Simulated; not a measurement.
## Si: Al on a Si site

Computed with an electronic-structure code, DFT PBE, scalar-relativistic, plane waves, PAW. (420 eV cutoff, 2×2×2 k-mesh, Gaussian smearing of 0.01 eV, collinear spin in charge 0 alone)

Host crystal, relaxed:

```
Si
1.0
     0.00000    2.73505    2.73505
     2.73505    0.00000    2.73505
     2.73505    2.73505    0.00000
Si
2
Cartesian
  1.3675 1.3675 1.3675
  0.0000 0.0000 0.0000
```

Supercell of 40 atoms, rows in host cell vectors: 1 -3 0; -3 1 2; 0 2 -3. Atoms relax at the host's cell, keeping the symmetry that the supercell leaves at the site. The cell is small, so energies carry finite-size errors of tenths of an eV. The host's Kohn–Sham gap is 0.61 eV. Atoms are taken from and returned to the elements' standard states. Charged cells are corrected for image charges with the computed static dielectric tensor (mean 13.0) and aligned with the host's potential at far atoms (alignment terms reach 0.16 eV). No band-filling term is added, and the Fermi level counts from the host's valence band top.

Defect: Al on a Si site at (0.250, 0.250, 0.250) of the host cell.

Task: What is the formation energy of the neutral defect?

Result: 0.84 eV.

Task: Does the neutral defect carry a moment, and how do its surroundings relax?

Result: It changes the cell's moment by 0.24 μB (a fraction, from partly filled bands). The nearest neighbours before are 4 Si at 2.37 Å; after relaxation the atoms near the site are 4 Si at 2.43 Å; the largest move is 0.07 Å.

Task: Charges +1, 0, -1 were computed. Which is stable where in the gap?

Result: Among the charges computed the stable one is 0 at the valence band top, changing to -1 at 0.19 eV. In charge +1 the extra carrier would gain by moving to a band edge of the host, so it isn't bound in the gap. In charge +1, 0 the cell has partly filled bands: a level of the defect may be part filled, the carrier may sit in the host's bands, or levels may cross between the k points, so transitions that involve it are doubtful. Levels between neighbouring charges: (+1/0) -0.26 eV, (0/-1) 0.19 eV.

Time and hardware: 6 of the runs behind this took 1.4 s to 1.8 min of wall time each (median 21 s), on 1 to 4 threads of Arm Neoverse N1 or Arm Neoverse V1 (where recorded). Among them: PBE single point, 10 s on 4 threads; PBE relaxation (3 runs), 32 s to 1.8 min each on 4 threads. Launch command of the longest: `dft run input.yaml --threads 4 --pin off --max-ram 10240MiB --backend cpu --events-out ev --progress --plain --runs-dir out`. This isn't a like-for-like benchmark. Some machines were shared, and the program was a development build.
